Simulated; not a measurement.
# Infrared modes and screening in BaMg2As2 (P-3m1)

Perturbation theory with PBEsol on the PBEsol cell, ground state and force constants on a 6×6×4 mesh. Calculated for a static, non-magnetic cell.

It is trigonal, P-3m1 (No. 164); conventional cell a = 4.463 Å, c = 7.650 Å, 26.40 Å³ an atom. Ba is surrounded by 6 As at 3.30 Å; Mg is surrounded by 4 As at 2.70–2.71 Å; As is surrounded by 4 Mg at 2.70–2.71 Å and 3 Ba at 3.30 Å.

```
CELL_PARAMETERS angstrom
4.46342 0.00000 0.00000
-2.23171 3.86544 0.00000
0.00000 0.00000 7.65030
ATOMIC_POSITIONS crystal
Ba 0.00000 0.00000 0.00000
Mg 0.66667 0.33333 0.37603
Mg 0.33333 0.66667 0.62397
As 0.66667 0.33333 0.73007
As 0.33333 0.66667 0.26993
```

Optical modes without the longitudinal term:

| ω (cm⁻¹) | degeneracy | IR intensity, summed over the level ((D/Å)²/amu) |
| --- | --- | --- |
| 91 | 2 | 3.07 |
| 100 | 2 | 0.00 |
| 120 | 1 | 6.13 |
| 163 | 1 | 0.00 |
| 233 | 2 | 22.18 |
| 244 | 1 | 0.00 |
| 253 | 2 | 0.00 |
| 265 | 1 | 7.43 |

The zone-centre optical frequencies run from 91 to 265 cm⁻¹, none imaginary (the rest of the zone wasn't tested). With the long-range field the highest mode reaches 291 cm⁻¹. The program warns that the force constants, and all that is formed from them, aren't settled on this k mesh. Of the real levels 4 are infrared active, the strongest at 233 cm⁻¹.

ε∞: 9.40 along x and y, 9.59 along z. With the ions relaxed, ε⁰ is 15.7 along x and y, 18.2 along z. Born charges, averaged over directions: Ba +2.72, Mg +1.74, As -3.10 e.

For comparison, on the r2SCAN cell the mean ε∞ is 7.83 with r2SCAN (ground state on 6×6×4; least gap 1.44 eV in its run on 6×6×4 and the special points), 9.21 with PBE (ground state on 6×6×4; least gap 1.09 eV in its run on 6×6×4 and the special points).

Spin-orbit coupling is left out.

Run times: 8 timed runs behind this needed 3.1 s to 2.9 min of wall time each (median 11 s), on 4 threads of Intel Xeon Platinum 8488C (Sapphire Rapids). Among them: PBE band structure (5 atoms), 3.1 s; r2SCAN single point (5 atoms), 3.3 s; PBEsol relaxation (5 atoms), 5.7 s; r2SCAN relaxation (5 atoms), 11 s; PBE relaxation (5 atoms), 12 s; PBEsol phonon run, 90 s. This isn't a like-for-like benchmark. The hosts were shared, so the times are rough. The program was a development build.
